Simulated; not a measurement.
A plane-wave DFT run (scalar-relativistic PAW potentials unless the input names others): input and command.

```yaml
crystal:
  lattice:
    - [4.0583734766, 0.0, 0.0]
    - [0.0, 5.7394068117, 0.0]
    - [0.0, 0.0, 25.0875602148]
  atoms:
    - { symbol: Sn, position: [0.5, 0.0, 0.3388133372] }
    - { symbol: S, position: [0.5, 0.5, 0.3388133372] }
    - { symbol: Sn, position: [0.0, 0.5, 0.4196975174] }
    - { symbol: S, position: [0.0, 0.0, 0.4196975174] }
    - { symbol: Sn, position: [0.5, -0.0166201729, 0.5108363375] }
    - { symbol: S, position: [0.5, 0.5002102384, 0.4994104431] }
    - { symbol: Sn, position: [0.0, 0.4962850857, 0.5833257416] }
    - { symbol: S, position: [0.0, -0.0316130146, 0.579697835] }
    - { symbol: Cl, position: [0.5, 0.498678631, 0.6512416428], spin: 1.0 }
basis:
  ecutwfc: 420
kpoints:
  mp_grid: { grid: [7, 5, 1] }
hamiltonian:
  xc: pbesol
  hubbard: { sites: [{ species: S, l: f, u_eff: 30.0 }] }
scf:
  occupations: { method: gaussian, width: 0.05 }
  max_iter: 75
output:
  forces: true
  eigenvalues: true
magnetization:
  spin_polarized: true
efield:
  axis: 3
  dipole_correction: true
  ramp_width: 0.04
```

```bash
dft run input.yaml --threads 2 --pin off --max-ram 5120MiB --backend cpu --events-out ev --progress --plain --runs-dir out
```

Problem. Will this input run?

Solution. The program refuses it, because of a U on a shell that isn't there (hamiltonian.hubbard: not typed → {"sites": [{"species": "S", "l": "f", "u_eff": 30.0}]}). Without that key it is accepted.

Abridged log:
```
Error: inconsistent input (hamiltonian.hubbard.sites[].l, hamiltonian.hubbard.sites[].shell): the file of S doesn't list 4f, and it can't be added: PBE doesn't bind the shell 4f of the free atom, whose level lies at +1.13 eV. Type an atom or ion with it (hamiltonian.pseudopotentials.projection_atoms), take another file or name another shell
```